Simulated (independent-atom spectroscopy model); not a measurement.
Simulated microprobe data: single-scattering Monte Carlo (8000 tracks, Dirac elastic cross sections, Joy-Luo stopping), k-ratios against notional pure-element standards, absorption on the way out, no fluorescence or Coster-Kronig feeding. H to Be give no line.

Question: At 25 keV and take-off angle 40° a compound of density 4.352 g/cm³ gives the k-ratios Cs Lα 0.272, Sb Lα 0.121, Br Lα 0.318. It holds only these elements. What is its simplest formula?

Answer: The composition follows by iterating the matrix correction: Cs₂SbBr₆, with mass fractions Cs 30.7 %, Sb 14.0 %, Br 55.3 %. The matrix corrections, mass fraction over k-ratio, are Cs 1.13, Sb 1.16, Br 1.74; the escaping fractions of the generated X-rays are Cs 0.76, Sb 0.70, Br 0.31.

Run: 1.2 s of CPU time on 1 thread of Intel(R) Xeon(R) Processor @ 2.60GHz (shared host), peak memory 0.87 GiB. The time includes the standards where they had not yet been cached.
